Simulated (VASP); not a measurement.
# AgO (C2/c) in VASP: a series of runs

One crystal, AgO, is run at these levels: PBE+D3(BJ), PBEsol; tasks: relaxation of cell and atoms, single point.

All numbers are computed with VASP 6.6.1; they aren't measurements. Logs are shortened: lines on timing, memory, paths and dates and some standing lists are left out, and cuts for length are marked.

## Step 1: The structure

It takes space group C2/c (No. 15, monoclinic). Conventional cell: a = 4.751 Å, b = 4.357 Å, c = 5.576 Å, α = 90.00°, β = 90.65°, γ = 90.00°. Ag (site symmetry -1) is surrounded by 4 O at 2.13 Å. O (site symmetry 2) is surrounded by 4 Ag at 2.13 Å.

The cell comes from a database or a generator and needn't be the stable form of this composition.

## Step 2: Relaxation of cell and atoms, PBE+D3(BJ)

Contents of INCAR:

```
PREC = Accurate
ENCUT = 600
EDIFF = 1E-7
ISMEAR = 0
SIGMA = 0.1
LREAL = F
LASPH = T
NELM = 100
ALGO = Normal
ISIF = 3
LWAVE = F
LCHARG = F
GGA = PE
IVDW = 12
IBRION = 2
NSW = 90
EDIFFG = -0.005
```

Contents of KPOINTS:

```
regular mesh
0
Gamma
  14 14 8
```

Contents of POSCAR:

```
AgO
1.0
    2.3755907500     -2.1783877000      0.0000000000
    2.3755907500      2.1783877000      0.0000000000
   -0.0628070800      0.0000000000      5.5756648500
Ag O
2 2
Direct
    0.0000000000      0.5000000000      0.5000000000
    0.5000000000      0.0000000000      0.0000000000
    0.0035848100      0.9964151900      0.2500000000
    0.9964151900      0.0035848100      0.7500000000
```

Potentials or basis: VASP PAW PBE potentials, release 64 (Ag, O).

Launch:

```sh
$ cat potpaw_PBE.64/Ag/POTCAR potpaw_PBE.64/O/POTCAR > POTCAR
$ mpirun -np 1 vasp_std > vasp.out
```

OUTCAR:

```text
PREC = Accurate
   ENCUT = 600
   EDIFF = 1E-7
   ISMEAR = 0
   LREAL = F
   LASPH = T
   NELM = 100
   ISIF = 3
   GGA = PE
   IVDW = 12
   IBRION = 2
   NSW = 90
   EDIFFG = -0.005
 IVDW          = 12

 ion  position               nearest neighbor table
   1  0.000  0.500  0.500-   4 2.13   3 2.13   4 2.13   3 2.13   2 3.54   2 3.54   2 3.54   2 3.54

   2  0.500  0.000  0.000-   3 2.13   4 2.13   4 2.13   3 2.13   1 3.54   1 3.54   1 3.54   1 3.54

   3  0.004  0.996  0.250-   1 2.13   2 2.13   2 2.13   1 2.13
   4  0.996  0.004  0.750-   2 2.13   1 2.13   2 2.13   1 2.13

  LATTYP: Found a base centered monoclinic cell.
 ALAT       =     4.7511815000
 B/A-ratio  =     0.9169877850
 C/A-ratio  =     1.1736067300
 COS(beta)  =    -0.0112637860

  Lattice vectors:

 A1 = (   2.3755907500,  -2.1783877000,   0.0000000000)
 A2 = (   2.3755907500,   2.1783877000,   0.0000000000)
 A3 = (  -0.0628070800,   0.0000000000,   5.5756648500)

Analysis of symmetry for initial positions (statically):
=====================================================================
 Subroutine PRICEL returns:
 Original cell was already a primitive cell.

 Routine SETGRP: Setting up the symmetry group for a
 base centered monoclinic supercell.

 Subroutine GETGRP returns: Found  4 space group operations
 (whereof  2 operations were pure point group operations)
 out of a pool of  4 trial point group operations.

The static configuration has the point symmetry S_2 .
 The point group associated with its full space group is C_2h.

Analysis of symmetry for dynamics (positions and initial velocities):
=====================================================================
 Subroutine PRICEL returns:
 Original cell was already a primitive cell.

 Routine SETGRP: Setting up the symmetry group for a
 base centered monoclinic supercell.

 Subroutine GETGRP returns: Found  4 space group operations
 (whereof  2 operations were pure point group operations)
 out of a pool of  4 trial point group operations.

The dynamic configuration has the point symmetry S_2 .
 The point group associated with its full space group is C_2h.

 Subroutine INISYM returns: Found  4 space group operations
 (whereof  2 operations are pure point group operations),
 and found     1 'primitive' translations

----------------------------------------------------------------------------------------

                                     Primitive cell

  volume of cell :      57.7077

  direct lattice vectors                    reciprocal lattice vectors
     2.375590750 -2.178387700  0.000000000     0.210473963 -0.229527554  0.002370884
     2.375590750  2.178387700  0.000000000     0.210473963  0.229527554  0.002370884
    -0.062807080  0.000000000  5.575664850     0.000000000  0.000000000  0.179350809

  length of vectors
     3.223166825  3.223166825  5.576018584     0.311428657  0.311428657  0.179350809

  position of ions in fractional coordinates (direct lattice)
     0.000000000  0.500000000  0.500000000
     0.500000000  0.000000000  0.000000000
     0.003584810  0.996415190  0.250000000
     0.996415190  0.003584810  0.750000000

  ion indices of the primitive-cell ions
   primitive index   ion index
                 1           1
                 2           2
                 3           3
                 4           4

----------------------------------------------------------------------------------------

 KPOINTS: regular mesh

Automatic generation of k-mesh.
 Grid dimensions read from file:
 generate k-points for:   14   14    8

 Generating k-lattice:

  Cartesian coordinates                     Fractional coordinates (reciprocal lattice)
     0.015033855 -0.016394825  0.000169349     0.071428571  0.000000000  0.000000000
     0.015033855  0.016394825  0.000169349     0.000000000  0.071428571  0.000000000
     0.000000000  0.000000000  0.022418851     0.000000000  0.000000000  0.125000000

  Length of vectors
     0.022244904  0.022244904  0.022418851

  Shift w.r.t. Gamma in fractional coordinates (k-lattice)
     0.000000000  0.000000000  0.000000000

 Subroutine IBZKPT returns following result:
 ===========================================

 Found    429 irreducible k-points:

 Following reciprocal coordinates:
            Coordinates               Weight
  0.000000  0.000000  0.000000      1.000000
  0.071429  0.000000  0.000000      4.000000
  0.142857  0.000000  0.000000      4.000000
  0.214286 -0.000000  0.000000      4.000000
  0.285714 -0.000000  0.000000      4.000000
  0.357143 -0.000000  0.000000      4.000000
[... 16 lines left out ...]
  0.214286  0.142857  0.000000      4.000000
  0.285714  0.142857  0.000000      4.000000
 [... further k-points ...]
   k-points           NKPTS =    429   k-points in BZ     NKDIM =    429   number of bands    NBANDS=     21
   number of dos      NEDOS =    301   number of ions     NIONS =      4
   total plane-waves  NPLWV =  37632
   dimension x,y,z NGX =    28 NGY =   28 NGZ =   48
   dimension x,y,z NGXF=    56 NGYF=   56 NGZF=   96
   ions per type =               2   2
   NGX,Y,Z   is equivalent  to a cutoff of  14.44, 14.44, 14.31 a.u.
   NGXF,Y,Z  is equivalent  to a cutoff of  28.88, 28.88, 28.62 a.u.
 SYSTEM =  unknown system
   PREC   = accura    normal or accurate (medium, high low for compatibility)
   ISTART =      0    job   : 0-new  1-cont  2-samecut
   ICHARG =      2    charge: 1-file 2-atom 10-const
   ISPIN  =      1    spin polarized calculation?
   LNONCOLLINEAR =      F non collinear calculations
   LSORBIT =      F    spin-orbit coupling
   LASPH  =      T    aspherical Exc in radial PAW
   ENCUT  =  600.0 eV  44.10 Ry    6.64 a.u.   6.44  6.44 11.14*2*pi/ulx,y,z
   NELM   =    100;   NELMIN=  2; NELMDL= -5     # of ELM steps
   EDIFF  = 0.1E-06   stopping-criterion for ELM
   LREAL  =      F    real-space projection
   EDIFFG = -.5E-02   stopping-criterion for IOM
   NSW    =     90    number of steps for IOM
   IBRION =      2    ionic relax: 0-MD 1-quasi-New 2-CG
   NFREE  =      1    steps in history (QN), initial steepest desc. (CG)
   ISIF   =      3    stress and relaxation
   ISYM   =      2    0-nonsym 1-usesym 2-fastsym
   POTIM  = 0.5000    time-step for ionic-motion
   TEBEG  =    0.0;   TEEND  =   0.0 temperature during run
   PSTRESS=    0.0 pullay stress
   NELECT =      34.0000    total number of electrons
   NUPDOWN=      -1.0000    fix difference up-down
   EMIN   =  10.00;   EMAX   =-10.00  energy-range for DOS
   EFERMI =   0.00;   METHOD = LEGACY
   ISMEAR =     0;   SIGMA  =   0.10  broadening in eV -4-tet -1-fermi 0-gaus
   EFERMI_NEDOS =   21; number of points for ismear=-14 and -15
   IALGO  =     38    algorithm
   IMIX   =      4    mixing-type and parameters
     AMIX     =   0.40;   BMIX     =  1.00
     AMIX_MAG =   1.60;   BMIX_MAG =  1.00
  volume/ion in A,a.u.               =      14.43        97.36
  Fermi-wavevector in a.u.,A,eV,Ry     =   1.372429  2.593515 25.627420  1.883562
  Thomas-Fermi vector in A             =   2.498037
   LORBIT       =      0    0 simple, 1 ext, 2 COOP (PROOUT), +10 PAW based schemes
   GGA     = PE    functional components
   LHFCALC =     F    Hartree Fock is set to
   AEXX    =    0.0000 exact exchange contribution
   IVDW    =    12    specifies the selected vdW correction
   LEPSILON=     F    determine dielectric tensor
   LRPA    =     F    only Hartree local field effects (RPA)
 conjugate gradient relaxation of ions
 non-spin polarized calculation
 Gauss-broadening in eV      SIGMA  =   0.10
  energy-cutoff  :      600.00
  volume of cell :       57.71
 maximum number of plane-waves:      1950
 NGX is ok and might be reduce to    28
   NGX = 13   NGY = 13   NGZ = 23

--------------------------------------- Ionic step        1  -------------------------------------------

 number of electron      33.9999998 magnetization

 Free energy of the ion-electron system (eV)
  ---------------------------------------------------
  ext. energy  EPLUGINS =         0.00000000
  ---------------------------------------------------
  free energy    TOTEN  =       -15.82749047 eV

  energy without entropy =      -15.81688028  energy(sigma->0) =      -15.82218537

------------------------ aborting loop because EDIFF is reached ----------------------------------------

 Edisp (eV)   -1.09357

 E8    (eV) :    -0.4379

  FORCE on cell =-STRESS in cart. coord.  units (eV):
  Direction    XX          YY          ZZ          XY          YZ          ZX
  --------------------------------------------------------------------------------------
  -------------------------------------------------------------------------------------
  Total       0.37335     0.40677     0.34801     0.00000     0.00000     0.00913
  in kB      10.36565    11.29345     9.66199     0.00000     0.00000     0.25337
  external pressure =       10.44 kB  Pullay stress =        0.00 kB
[... 103 lines left out ...]
  FREE ENERGIE OF THE ION-ELECTRON SYSTEM (eV)
  ---------------------------------------------------
  free  energy   TOTEN  =       -16.9227243865 eV

  energy  without entropy=      -16.9121103760  energy(sigma->0) =      -16.91741738

[... ionic steps 4 to 23 ...]

--------------------------------------- Ionic step       24  -------------------------------------------

 number of electron      34.0000004 magnetization

------------------------ aborting loop because EDIFF is reached ----------------------------------------

 Edisp (eV)   -1.07888

 E8    (eV) :    -0.4321
[... 73 lines left out ...]
  energy  without entropy=      -16.9152381859  energy(sigma->0) =      -16.92026863

--------------------------------------- Ionic step       26  -------------------------------------------

 number of electron      34.0000005 magnetization

 Free energy of the ion-electron system (eV)
  ---------------------------------------------------
  ext. energy  EPLUGINS =         0.00000000
  ---------------------------------------------------
  free energy    TOTEN  =       -15.84732796 eV

  energy without entropy =      -15.83725320  energy(sigma->0) =      -15.84229058

 E-fermi :   4.8352     XC(G=0): -10.7735

 val. band max:        4.8339716192   @ k =  -0.4286   0.2857   0.3750
 cond. band min:       4.8382272183   @ k =  -0.2857   0.4286   0.3750
 fundamental gap:      0.0042555991
 Fermi energy:         4.8352372429

 k-point     1 :       0.0000    0.0000    0.0000
  band No.  band energies     occupation
      1     -13.9345      2.00000
      2     -13.0245      2.00000
      3      -2.6618      2.00000
      4      -1.3247      2.00000
      5      -1.3198      2.00000
      6       0.1582      2.00000
[... 550 lines left out ...]
      5      -0.8383      2.00000
      6      -0.6845      2.00000
[... 13 lines left out ...]
     20      10.4864      0.00000
     21      12.4706      0.00000

 [... further k-points ...]

------------------------ aborting loop because EDIFF is reached ----------------------------------------

 Edisp (eV)   -1.07798

 E8    (eV) :    -0.4317

  FORCE on cell =-STRESS in cart. coord.  units (eV):
  Direction    XX          YY          ZZ          XY          YZ          ZX
  --------------------------------------------------------------------------------------
  -------------------------------------------------------------------------------------
  Total      -0.01320    -0.00773    -0.00981     0.00000     0.00000     0.00788
  in kB      -0.36132    -0.21152    -0.26846     0.00000     0.00000     0.21563
  external pressure =       -0.28 kB  Pullay stress =        0.00 kB
[... 19 lines left out ...]
  FREE ENERGIE OF THE ION-ELECTRON SYSTEM (eV)
  ---------------------------------------------------
  free  energy   TOTEN  =       -16.9253079211 eV

  energy  without entropy=      -16.9152331615  energy(sigma->0) =      -16.92027054

 reached required accuracy - stopping structural energy minimisation
```

Run time: 87 min. Hardware: 1 thread of Intel Xeon 6975P-C (Granite Rapids), shared host; peak memory 0.69 GiB.

What came out:

| Property | Result |
| --- | --- |
| Free energy | -16.9253 eV |
| Relaxed volume | 14.63 Å³/atom |
| Relaxed cell | a = 3.244 Å, b = 3.244 Å, c = 5.559 Å, α = 90.11°, β = 90.11°, γ = 89.89° |
| Space group after relaxing (to 0.05 Å) | P4_2/mmc (No. 131) |
| Energy gained by relaxing | 1.1 meV/atom |
| Ionic steps | 26 |
| Pressure after relaxing | 0.0 GPa |
| Band gap on the k mesh | none (metal or under the smearing width) |
| Dispersion energy per atom | -0.269 eV |

Step by step:
```tsv
step	energy change (eV)	largest force (eV/Å)	pressure (GPa)	volume (Å³)
1	0.0000	0.0010	1.04	57.71
2	-0.0012	0.0035	-0.56	58.50
3	-0.0017	0.0020	-0.01	58.22
4	-0.0019	0.0029	-0.03	58.25
5	-0.0023	0.0059	0.00	58.32
6	-0.0019	0.0119	0.00	58.46
7	-0.0023	0.0074	0.01	58.36
8	-0.0024	0.0029	-0.02	58.38
9	-0.0026	0.0102	-0.08	58.44
10	-0.0027	0.0368	-0.21	58.55
11	-0.0028	0.0290	-0.17	58.52
12	-0.0028	0.0291	-0.16	58.52
13	-0.0029	0.0290	-0.14	58.51
14	-0.0031	0.0288	-0.08	58.49
15	-0.0033	0.0287	0.03	58.46
16	-0.0036	0.0283	0.26	58.39
17	-0.0039	0.0188	0.13	58.46
18	-0.0041	0.0024	-0.11	58.58
19	-0.0041	0.0001	-0.15	58.60
20	-0.0042	0.0057	-0.08	58.57
21	-0.0042	0.0111	-0.02	58.54
22	-0.0042	0.0075	0.02	58.52
23	-0.0042	0.0045	0.04	58.50
24	-0.0042	0.0013	0.09	58.47
25	-0.0042	0.0015	0.06	58.49
26	-0.0042	0.0015	-0.03	58.52
```

Final structure:
```cif
data_structure
_symmetry_space_group_name_H-M 'P 1'
_symmetry_Int_Tables_number 1
_cell_length_a 3.2444
_cell_length_b 3.2444
_cell_length_c 5.5595
_cell_angle_alpha 90.111
_cell_angle_beta 90.111
_cell_angle_gamma 89.889
_cell_volume 58.52
loop_
_atom_site_label
_atom_site_type_symbol
_atom_site_fract_x
_atom_site_fract_y
_atom_site_fract_z
_atom_site_occupancy
Ag1 Ag 0.00000 0.50000 0.50000 1
Ag2 Ag 0.50000 0.00000 0.00000 1
O1 O 0.00071 0.99929 0.25000 1
O2 O 0.99929 0.00071 0.75000 1
```

Caveat: pairwise dispersion overbinds metals, which lowers pressure and volume.

[end of part 1 of 2]
